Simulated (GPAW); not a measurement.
# Si2Ni (Fm-3m) in GPAW: further runs

Aim: see how the results for Si2Ni move with the level of theory and the settings. Levels: BLYP+D4, PBE, LDA, RPBE. Tasks: relaxation of cell and atoms, single point.

Program: GPAW 26.7.0. These are calculated values, not measurements. Logs are shortened: lines on timing, memory, paths and dates and some standing lists are left out, and cuts for length are marked. The log counts tension as positive stress, the text compression.

## Step 1: The crystal as given

It takes space group Fm-3m (No. 225, cubic). Conventional cell: a = 5.406 Å, b = 5.406 Å, c = 5.406 Å, α = 90.00°, β = 90.00°, γ = 90.00°. Ni (site symmetry m-3m) is surrounded by 8 Si at 2.34 Å. Si (site symmetry -43m) has 4 Ni at 2.34 Å as nearest neighbours.

## Step 2: Relaxation of cell and atoms, BLYP+D4, collinear spin, ferromagnetic start, target pressure 1 GPa, at which the enthalpy is minimised

The input, run.py:

```python
from ase import Atoms
from ase.calculators.mixing import SumCalculator
from ase.filters import FrechetCellFilter
from ase.io import write
from ase.optimize import BFGS
from ase.units import GPa
from dftd4.ase import DFTD4
from gpaw import GPAW, PW, setup_paths

setup_paths.insert(0, '.')

atoms = Atoms(['Ni', 'Si', 'Si'],
              cell=[[0.0, 2.703, 2.703],
                    [2.703, 0.0, 2.703],
                    [2.703, 2.703, 0.0]],
              scaled_positions=[[0.0, 0.0, 0.0],
                                [0.75, 0.75, 0.75],
                                [0.25, 0.25, 0.25]],
              pbc=True)
atoms.set_initial_magnetic_moments([1.0, 0.0, 0.0])

calc = GPAW(mode=PW(600),
            xc='BLYP',
            kpts={'size': (9, 9, 9), 'gamma': True},
            occupations={'name': 'fermi-dirac', 'width': 0.05},
            nbands=24,
            convergence={'density': 1e-05, 'forces': 0.0001},
            eigensolver='davidson',
            maxiter=150,
            txt='gpaw.txt')
atoms.calc = SumCalculator([calc, DFTD4(method='blyp')])
opt = BFGS(FrechetCellFilter(atoms, scalar_pressure=1 * GPa), trajectory='relax.traj', logfile='-')
done = opt.run(fmax=0.02, steps=100)
calc.write('gs.gpw')
write('result.traj', atoms)
print('Converged:', done)
print('Cell:', atoms.cell.cellpar().round(4))
print('Volume:', round(atoms.get_volume(), 4))
print(atoms.get_scaled_positions().round(5))
```

Potentials or basis: PAW data sets generated in the run's folder for this functional, pw.

Command:

```bash
> gpaw-setup -f BLYP Ni Si
> OMP_NUM_THREADS=1 python run.py
```

gpaw.txt:

```text
__  _  _
 | _ |_)|_||  |
 |__||  | ||/\| - 26.7.0

Input parameters:
  mode=PW(ecut=600.0),
  convergence={'density': 1e-05, 'forces': 0.0001},
  eigensolver=Davidson(niter=2),
  kpts=MonkhorstPack(size=(9, 9, 9), gamma=True),
  maxiter=150,
  nbands=24,
  occupations=Occupations(name='fermi-dirac', width=0.05),
  xc=XC(name='BLYP')

Diagonalizing LCAO Hamiltonian
Converting LCAO to pw mode

                    Si

           Si

       Ni

Atoms  # Å, Bohr magnetons
|   | symbol |        x |        y |        z |    initial magnetic moments |
|---|--------|----------|----------|----------|-----------------------------|
| 0 |     Ni | 0.000000 | 0.000000 | 0.000000 | ( 0.0000,  0.0000,  1.0000) |
| 1 |     Si | 4.054500 | 4.054500 | 4.054500 | ( 0.0000,  0.0000,  0.0000) |
| 2 |     Si | 1.351500 | 1.351500 | 1.351500 | ( 0.0000,  0.0000,  0.0000) |

Unit cell  # Å
| periodic |        x |        y |        z |  lengths |    angles |
|----------|----------|----------|----------|----------|-----------|
|      yes | 0.000000 | 2.703000 | 2.703000 | 3.822619 | 60.000000 |
|      yes | 2.703000 | 0.000000 | 2.703000 | 3.822619 | 60.000000 |
|      yes | 2.703000 | 2.703000 | 0.000000 | 3.822619 | 60.000000 |

Number of symmetries: 48
Symmetry operations  # r_c * U_cc + t_c -> r_c
|    | kind |            matrix            |
|----|------|------------------------------|
|  0 |  σ   |  1, 0, 0,  1, 0,-1,  1,-1, 0 |
|  1 |  C2  |  1, 0, 0,  1,-1, 0,  1, 0,-1 |
|  2 |  E   |  1, 0, 0,  0, 1, 0,  0, 0, 1 |
|  3 |  σ   |  1, 0, 0,  0, 0, 1,  0, 1, 0 |
|  4 |  C4  |  1, 0,-1,  1, 0, 0,  1,-1, 0 |
|  5 |  S6  |  1, 0,-1,  1,-1, 0,  1, 0, 0 |
|  6 |  σ   |  1, 0,-1,  0, 1,-1,  0, 0,-1 |
|  7 |  C3  |  1, 0,-1,  0, 0,-1,  0, 1,-1 |
|  8 |  S6  |  1,-1, 0,  1, 0, 0,  1, 0,-1 |
|  9 |  C4  |  1,-1, 0,  1, 0,-1,  1, 0, 0 |
| 10 |  C3  |  1,-1, 0,  0,-1, 1,  0,-1, 0 |
| 11 |  σ   |  1,-1, 0,  0,-1, 0,  0,-1, 1 |
| 12 |  σ   |  0, 1, 0,  1, 0, 0,  0, 0, 1 |
| 13 |  C4  |  0, 1, 0,  0, 1,-1, -1, 1, 0 |
| 14 |  C3  |  0, 1, 0,  0, 0, 1,  1, 0, 0 |
| 15 |  S6  |  0, 1, 0, -1, 1, 0,  0, 1,-1 |
| 16 |  C2  |  0, 1,-1,  1, 0,-1,  0, 0,-1 |
| 17 |  σ   |  0, 1,-1,  0, 1, 0, -1, 1, 0 |
| 18 |  S4  |  0, 1,-1,  0, 0,-1,  1, 0,-1 |
| 19 |  C4  |  0, 1,-1, -1, 1, 0,  0, 1, 0 |
| 20 |  C3  |  0, 0, 1,  1, 0, 0,  0, 1, 0 |
| 21 |  σ   |  0, 0, 1,  0, 1, 0,  1, 0, 0 |
| 22 |  S6  |  0, 0, 1,  0,-1, 1, -1, 0, 1 |
| 23 |  C4  |  0, 0, 1, -1, 0, 1,  0,-1, 1 |
| 24 |  S4  |  0, 0,-1,  1, 0,-1,  0, 1,-1 |
| 25 |  C3  |  0, 0,-1,  0, 1,-1,  1, 0,-1 |
| 26 |  C2  |  0, 0,-1,  0,-1, 0, -1, 0, 0 |
| 27 |  S6  |  0, 0,-1, -1, 0, 0,  0,-1, 0 |
| 28 |  S4  |  0,-1, 1,  1,-1, 0,  0,-1, 0 |
| 29 |  C4  |  0,-1, 1,  0, 0, 1, -1, 0, 1 |
| 30 |  C2  |  0,-1, 1,  0,-1, 0,  1,-1, 0 |
| 31 |  σ   |  0,-1, 1, -1, 0, 1,  0, 0, 1 |
| 32 |  C3  |  0,-1, 0,  1,-1, 0,  0,-1, 1 |
| 33 |  S6  |  0,-1, 0,  0, 0,-1, -1, 0, 0 |
| 34 |  S4  |  0,-1, 0,  0,-1, 1,  1,-1, 0 |
| 35 |  C2  |  0,-1, 0, -1, 0, 0,  0, 0,-1 |
| 36 |  C2  | -1, 1, 0,  0, 1, 0,  0, 1,-1 |
| 37 |  S6  | -1, 1, 0,  0, 1,-1,  0, 1, 0 |
| 38 |  S4  | -1, 1, 0, -1, 0, 1, -1, 0, 0 |
| 39 |  C3  | -1, 1, 0, -1, 0, 0, -1, 0, 1 |
| 40 |  S6  | -1, 0, 1,  0, 0, 1,  0,-1, 1 |
| 41 |  C2  | -1, 0, 1,  0,-1, 1,  0, 0, 1 |
| 42 |  C3  | -1, 0, 1, -1, 1, 0, -1, 0, 0 |
| 43 |  S4  | -1, 0, 1, -1, 0, 0, -1, 1, 0 |
| 44 |  C2  | -1, 0, 0,  0, 0,-1,  0,-1, 0 |
| 45 |  i   | -1, 0, 0,  0,-1, 0,  0, 0,-1 |
| 46 |  σ   | -1, 0, 0, -1, 1, 0, -1, 0, 1 |
| 47 |  C2  | -1, 0, 0, -1, 0, 1, -1, 1, 0 |

BZ-sampling:
  Number of BZ points: 729
  Number of IBZ points: 35

  Monkhorst-Pack size: [9, 9, 9]
  Monkhorst-Pack shift: [0, 0, 0]

K-points  # in reciprocal-cell coordinates
|     |                                coordinates |     weight |
|-----|--------------------------------------------|------------|
|   0 | (  0.00000000,   0.00000000,   0.00000000) | 0.00137174 |
|   1 | (  0.11111111,   0.11111111,   0.00000000) | 0.00823045 |
|   2 | (  0.11111111,   0.11111111,   0.11111111) | 0.01097394 |
|   3 | (  0.22222222,   0.11111111,   0.11111111) | 0.01646091 |
|   4 | (  0.22222222,   0.22222222,   0.00000000) | 0.00823045 |
|   5 | (  0.22222222,   0.22222222,   0.11111111) | 0.03292181 |
|   6 | (  0.22222222,   0.22222222,   0.22222222) | 0.01097394 |
|   7 | (  0.33333333,   0.22222222,   0.11111111) | 0.03292181 |
|   8 | (  0.33333333,   0.22222222,   0.22222222) | 0.03292181 |
|   9 | (  0.33333333,   0.33333333,  -0.33333333) | 0.01646091 |
| ... |                                            |            |
|  34 | (  0.44444444,   0.44444444,   0.44444444) | 0.01097394 |

Plane wave coefficients: 1363
Cutoff: 600.0 eV

Spin-components: 2 (collinear spins)
Bands:           24
Projectors:      16
Spin-degeneracy: 1
Datatype:        complex128

Parallelization:
  kpt:    1
  domain: 1
  band:   1

Density:
  Valence electrons: 24.0
  Components: 2
  Grid points: [24 24 24]
  Charge: 0.0  # |e|

Potential:
  Grid points: [24 24 24]

species:
  Ni:
    name:    Nickel
    Z:       28.0
[... 218 lines left out ...]
|   0 | (  0.00000000,   0.00000000,   0.00000000) | 0.00137174 |
|   1 | (  0.11111111,   0.00000000,  -0.11111111) | 0.00823045 |
|   2 | (  0.11111111,   0.00000000,   0.00000000) | 0.00823045 |
|   3 | (  0.11111111,   0.11111111,  -0.11111111) | 0.00823045 |
|   4 | (  0.11111111,   0.11111111,   0.00000000) | 0.00823045 |
|   5 | (  0.11111111,   0.11111111,   0.11111111) | 0.00274348 |
|   6 | (  0.22222222,  -0.11111111,  -0.11111111) | 0.00823045 |
|   7 | (  0.22222222,   0.00000000,  -0.22222222) | 0.00823045 |
|   8 | (  0.22222222,   0.00000000,  -0.11111111) | 0.01646091 |
|   9 | (  0.22222222,   0.00000000,   0.00000000) | 0.00823045 |
| ... |                                            |            |
|  84 | (  0.44444444,   0.44444444,   0.44444444) | 0.00274348 |

Plane wave coefficients: 1363
Cutoff: 600.0 eV

Spin-components: 2 (collinear spins)
Bands:           24
Projectors:      16
Spin-degeneracy: 1
Datatype:        complex128

Parallelization:
  kpt:    1
  domain: 1
  band:   1

Density:
  Valence electrons: 24.0
  Components: 2
  Grid points: [24 24 24]
  Charge: 0.0  # |e|

Potential:
  Grid points: [24 24 24]

species:
  Ni:
    name:    Nickel
    Z:       28.0
    valence: 16
    core:    12
    charge:  0.0  # [|e|]
    compensation charges:
      type: gauss
      rc: 0.36  # [Å]
      lmax: 2
    cutoffs:
      filter: 2.14  # [Å]
      core: 1.98  # [Å]
    projectors
    | kind |    occ | energy [eV] | rcut [Å] |
    |------|--------|-------------|----------|
    |   4s |  2.000 |      -5.600 |    1.164 |
    |   3p |  6.000 |     -71.197 |    1.207 |
    |   4p |  0.000 |      -1.196 |    1.207 |
    |   3d |  8.000 |      -8.780 |    1.138 |
    |    s |        |      21.612 |    1.164 |
    |    d |        |      18.432 |    1.138 |

    Using partial waves for Ni as LCAO basis

  Si:
    name:    Silicon
    Z:       14.0
    valence: 4
    core:    10
    charge:  0.0  # [|e|]
    compensation charges:
      type: gauss
      rc: 0.33  # [Å]
      lmax: 2
    cutoffs:
      filter: 1.86  # [Å]
      core: 2.06  # [Å]
    projectors
    | kind |    occ | energy [eV] | rcut [Å] |
    |------|--------|-------------|----------|
    |   3s |  2.000 |     -10.683 |    1.058 |
    |   3p |  2.000 |      -3.928 |    1.058 |
    |    s |        |      16.528 |    1.058 |
    |    p |        |      23.284 |    1.058 |
    |    d |        |       0.000 |    1.058 |

    Using partial waves for Si as LCAO basis

Reference energy: -57159.071202  # eV

eigensolver:
  Davidson
  Converge bands: occupied
  niter=2

density mixing:
  MSR1-Mixer
  Pratt-step length: 0.05
  Maximum mixing coefficient: 0.75
  Old densities: 10
  SVD Regularization: 0.005
  Good broyden scale: 1.0
  Trust region scale: 1.0
  Backstep threshold: 4.0
  History deletion threshold: 6.0
  Fourier metric: weight=20.0, sigma=0.015

occupation numbers:
  Fermi-Dirac:
    width: 0.0500  # eV

poisson solver:
  ecut: 4800.0  # eV

xc functional:
  name: BLYP with 2 nearest neighbor stencil

convergence criteria:
- Maximum integral of absolute [dens]ity change: 1e-05 electrons / valence electron
- Maximum change in the atomic [forces] across last 2 cycles: 0.0001 eV/Ang OR
Maximum error relative to the maximum force is below inf
- Maximum [total energy] change in last 3 cyles: 0.0005 eV / valence electron
- Maximum integral of absolute [eigenst]ate change: 4e-08 eV^2 / valence electron
maximum number of iterations: 150

SCF iterations
|iter     | |      energy | eigst |  dens |force |  magmom |
|---------|-|-------------|-------|-------|------|---------|
|iter:   1| |  -16.712101 | +0.45 |       |      |  +0.0000|
|iter:   2| |  -16.347039 | -0.73 | -1.05 |      |  +0.0000|
|iter:   3| |  -15.967471 | -1.51 | -1.13 |      |  +0.0000|
|iter:   4| |  -15.886792 | -2.66 | -1.35 |      |  +0.0000|
|iter:   5| |  -15.880536 | -3.03 | -1.61 |      |  +0.0000|
|iter:   6| |  -15.882776c| -4.34 | -2.17 |      |  +0.0000|
|iter:   7| |  -15.884253c| -4.19 | -2.37 |      |  -0.0000|
|iter:   8| |  -15.884248c| -5.92 | -3.49 |      |  -0.0000|
|iter:   9| |  -15.884245c| -6.38 | -3.83 |      |  -0.0000|
|iter:  10| |  -15.884244c| -8.29c| -4.73 |      |  -0.0000|
|iter:  11| |  -15.884244c| -8.76c| -5.03c|      |  -0.0000|
|iter:  12| |  -15.884244c|-10.43c| -5.34c|-6.17c|  -0.0000|

Converged in 12 steps
Energy contributions relative to reference atoms: (reference = -57159.071202)

Energy contributions:
  Kinetic:          23.919446
  Coulomb:         -17.708704
  Zero:              0.009538
  External:          0.000000
  Xc:              -22.101382
  Entropy:          -0.006285
  Spinorbit:         0.000000
  ----------------------------
  Free energy:     -15.887387
  Extrapolated:    -15.884244

dipole moment: (-11.210191, -11.210191, -11.210191)  # |e|*Ang

Total magnetic moment: (0.000000, 0.000000, -0.000000)

Local magnetic moments
|        x |        y |         z |
|----------|----------|-----------|
| 0.000000 | 0.000000 | -0.000000 |  # Ni   0
| 0.000000 | 0.000000 |  0.000000 |  # Si   1
| 0.000000 | 0.000000 |  0.000000 |  # Si   2

Fermi level: 10.227
Eigenvalues  # (at kpt = [0.000, 0.000, 0.000])
| band index |      eig [eV] | occ [0-1] |      eig [eV] | occ [0-1] |
|------------|---------------|-----------|---------------|-----------|
|          0 |       -54.779 |     1.000 |       -54.779 |     1.000 |
|        ... |               |           |               |           |
|          2 |       -54.779 |     1.000 |       -54.779 |     1.000 |
|          3 |        -3.655 |     1.000 |        -3.655 |     1.000 |
|          4 |         4.955 |     1.000 |         4.955 |     1.000 |
|          5 |         4.955 |     1.000 |         4.955 |     1.000 |
|          6 |         4.955 |     1.000 |         4.955 |     1.000 |
|          7 |         6.641 |     1.000 |         6.641 |     1.000 |
[... 8 lines left out ...]
|         16 |        14.952 |     0.000 |        14.952 |     0.000 |
|         17 |        14.952 |     0.000 |        14.952 |     0.000 |
|        ... |               |           |               |           |
|         23 |        31.045 |     0.000 |        31.045 |     0.000 |

No gap
No difference between direct/indirect transitions

Stress tensor  # eV/Ang^3
|         x |         y |         z |
|-----------|-----------|-----------|
| -0.072470 |  0.000000 |  0.000000 |
|  0.000000 | -0.072470 |  0.000000 |
|  0.000000 |  0.000000 | -0.072470 |

Forces  # eV/Ang
|        x |        y |        z |
|----------|----------|----------|
|  0.00000 |  0.00000 | -0.00000 |  # Ni   0
|  0.00000 |  0.00000 |  0.00000 |  # Si   1
| -0.00000 | -0.00000 | -0.00000 |  # Si   2

# Writing to gs.gpw (mode='')
```

Run time: 3.2 min. Hardware: 1 thread of Arm Neoverse V1, shared host; peak memory 0.32 GiB.

What came out:

| Quantity | Value |
| --- | --- |
| Free energy | -18.5438 eV |
| Relaxed volume | 13.16 Å³/atom |
| Relaxed cell | a = 3.822 Å, b = 3.822 Å, c = 3.822 Å, α = 60.00°, β = 60.00°, γ = 60.00° |
| Space group after relaxing (to 0.05 Å) | Fm-3m (No. 225) |
| Energy change on relaxing (the enthalpy is what falls) | +0.0 meV/atom |
| Ionic steps | 2 |
| Pressure after relaxing | 0.8 GPa |
| Band gap on the k mesh | none (metal or under the smearing width) |
| Net moment | 0.00 μB per cell |
| Dispersion energy per atom | -0.885 eV |

Final structure:
```
CELL_PARAMETERS angstrom
0.00000 2.70273 2.70273
2.70273 0.00000 2.70273
2.70273 2.70273 0.00000
ATOMIC_POSITIONS crystal
Ni 0.00000 0.00000 0.00000
Si 0.75000 0.75000 0.75000
Si 0.25000 0.25000 0.25000
```

Caveat: each step starts from the last one's moments, so a moment once lost doesn't come back; the stock nickel data set gives pressures a few GPa off other programs; the real-space grid changes only in steps as the cell moves; pairwise dispersion overbinds metals, which lowers pressure and volume.

## Step 3: Single point, PBE, collinear spin, ferromagnetic start

The input, run.py:

```python
from ase.dft.bandgap import bandgap
from ase.io import read, write
from ase.units import GPa
from gpaw import GPAW, PW

atoms = read('POSCAR')
atoms.set_initial_magnetic_moments([1.0, 0.0, 0.0])

calc = GPAW(mode=PW(600),
            xc='PBE',
            kpts={'size': (9, 9, 9), 'gamma': True},
            occupations={'name': 'methfessel-paxton', 'order': 0, 'width': 0.028999999999999998},
            nbands=24,
            convergence={'density': 1e-05, 'energy': 1e-05},
            maxiter=150,
            txt='gpaw.txt')
atoms.calc = calc
energy = atoms.get_potential_energy()
forces = atoms.get_forces()
stress = atoms.get_stress()
calc.write('gs.gpw')
write('result.traj', atoms)
print(f'Energy: {energy:.6f} eV')
print('Forces (eV/A):')
print(forces.round(4))
print('Stress (GPa):', (stress / GPa).round(3))
print('Moments:', calc.get_magnetic_moments().round(3))
print('Fermi level:', round(calc.get_fermi_level(), 4), 'eV')
print(f'Gap: {bandgap(calc)[0]:.4f} eV, direct: {bandgap(calc, direct=True)[0]:.4f} eV')
```

The input, POSCAR:

```
Si2Ni
1.0
    0.0000000000      2.7030000000      2.7030000000
    2.7030000000      0.0000000000      2.7030000000
    2.7030000000      2.7030000000      0.0000000000
Ni Si
1 2
Direct
    0.0000000000      0.0000000000      0.0000000000
    0.7500000000      0.7500000000      0.7500000000
    0.2500000000      0.2500000000      0.2500000000
```

Potentials or basis: GPAW PAW data sets (gpaw-data 1.2.1), pw.

Command:

```bash
> OMP_NUM_THREADS=1 python run.py
```

Wall time 64 s (1 thread of Arm Neoverse V1, shared host); peak memory 0.2 GiB.

The run converged. Its results:

```
Free energy            : -19.1192 eV
Pressure               : 5.3 GPa
Band gap on the k mesh : none (metal or under the smearing width)
Net moment             : 0.00 μB per cell
```

Levels at points of the mesh, in eV from the Fermi level:
Spin up:
```
           k point  band 9  band 10  band 11  band 12  band 13  band 14  band 15  band 16
(0.00, 0.00, 0.00)   -3.59    -0.39     1.72     1.72     1.72     2.16     2.16     2.16
```
Spin down:
```tsv
k point	band 9	band 10	band 11	band 12	band 13	band 14	band 15	band 16
(0.00, 0.00, 0.00)	-3.59	-0.39	1.72	1.72	1.72	2.16	2.16	2.16
```

Caveat: the stock nickel data set gives pressures a few GPa off other programs.

## Step 4: Single point, PBE, collinear spin, ferromagnetic start

Changes to run.py since step 3:

```diff
@@ -5,3 +5,3 @@
 
-atoms = read('POSCAR')
+atoms = read('Si2Ni.xyz')
 atoms.set_initial_magnetic_moments([1.0, 0.0, 0.0])
@@ -11,3 +11,3 @@
             kpts={'size': (9, 9, 9), 'gamma': True},
-            occupations={'name': 'methfessel-paxton', 'order': 0, 'width': 0.028999999999999998},
+            occupations={'name': 'methfessel-paxton', 'order': 0, 'width': 0.03},
             nbands=24,
```

The input, Si2Ni.xyz:

```xyz
3
Lattice="0.0000000000 2.7030000000 2.7030000000 2.7030000000 0.0000000000 2.7030000000 2.7030000000 2.7030000000 0.0000000000" Properties=species:S:1:pos:R:3 pbc="T T T"
Ni     0.0000000000      0.0000000000      0.0000000000
Si     4.0545000000      4.0545000000      4.0545000000
Si     1.3515000000      1.3515000000      1.3515000000
```

Potentials or basis: GPAW PAW data sets (gpaw-data 1.2.1), pw.

Command:

```bash
> OMP_NUM_THREADS=1 python run.py
```

gpaw.txt:

```text
__  _  _
 | _ |_)|_||  |
 |__||  | ||/\| - 26.7.0

Input parameters:
  mode=PW(ecut=600.0),
  convergence={'density': 1e-05, 'energy': 1e-05},
  kpts=MonkhorstPack(size=(9, 9, 9), gamma=True),
  maxiter=150,
  nbands=24,
  occupations=Occupations(name='methfessel-paxton', order=0, width=0.03),
  xc=XC(name='PBE')

Diagonalizing LCAO Hamiltonian
Converting LCAO to pw mode

                    Si

           Si

       Ni

Atoms  # Å, Bohr magnetons
|   | symbol |        x |        y |        z |    initial magnetic moments |
|---|--------|----------|----------|----------|-----------------------------|
| 0 |     Ni | 0.000000 | 0.000000 | 0.000000 | ( 0.0000,  0.0000,  1.0000) |
| 1 |     Si | 4.054500 | 4.054500 | 4.054500 | ( 0.0000,  0.0000,  0.0000) |
[... 228 lines left out ...]

Local magnetic moments
|        x |        y |         z |
|----------|----------|-----------|
| 0.000000 | 0.000000 | -0.000003 |  # Ni   0
| 0.000000 | 0.000000 |  0.000001 |  # Si   1
| 0.000000 | 0.000000 |  0.000001 |  # Si   2

Fermi level: 9.772
Eigenvalues  # (at kpt = [0.000, 0.000, 0.000])
| band index |      eig [eV] | occ [0-1] |      eig [eV] | occ [0-1] |
|------------|---------------|-----------|---------------|-----------|
|          0 |       -55.343 |     1.000 |       -55.343 |     1.000 |
|        ... |               |           |               |           |
|          2 |       -55.343 |     1.000 |       -55.343 |     1.000 |
|          3 |        -4.192 |     1.000 |        -4.192 |     1.000 |
|          4 |         4.490 |     1.000 |         4.490 |     1.000 |
|          5 |         4.490 |     1.000 |         4.490 |     1.000 |
|          6 |         4.490 |     1.000 |         4.490 |     1.000 |
|          7 |         6.178 |     1.000 |         6.178 |     1.000 |
[... 8 lines left out ...]
|         16 |        14.406 |     0.000 |        14.406 |     0.000 |
|         17 |        14.406 |     0.000 |        14.406 |     0.000 |
|        ... |               |           |               |           |
|         23 |        30.666 |     0.000 |        30.666 |     0.000 |

No gap
No difference between direct/indirect transitions

Forces  # eV/Ang
|        x |        y |       z |
|----------|----------|---------|
| -0.00000 | -0.00000 | 0.00000 |  # Ni   0
|  0.00000 |  0.00000 | 0.00000 |  # Si   1
|  0.00000 | -0.00000 | 0.00000 |  # Si   2

Stress tensor  # eV/Ang^3
|         x |         y |         z |
|-----------|-----------|-----------|
| -0.033023 |  0.000000 | -0.000000 |
|  0.000000 | -0.033023 |  0.000000 |
| -0.000000 |  0.000000 | -0.033023 |

# Writing to gs.gpw (mode='')
```

Wall time 63 s (1 thread of Arm Neoverse V1, shared host); peak memory 0.2 GiB.

Results:

| Property | Result |
| --- | --- |
| Free energy | -19.1192 eV |
| Pressure | 5.3 GPa |
| Band gap on the k mesh | none (metal or under the smearing width) |
| Net moment | 0.00 μB per cell |

Caveat: the stock nickel data set gives pressures a few GPa off other programs.

[end of part 1 of 2]
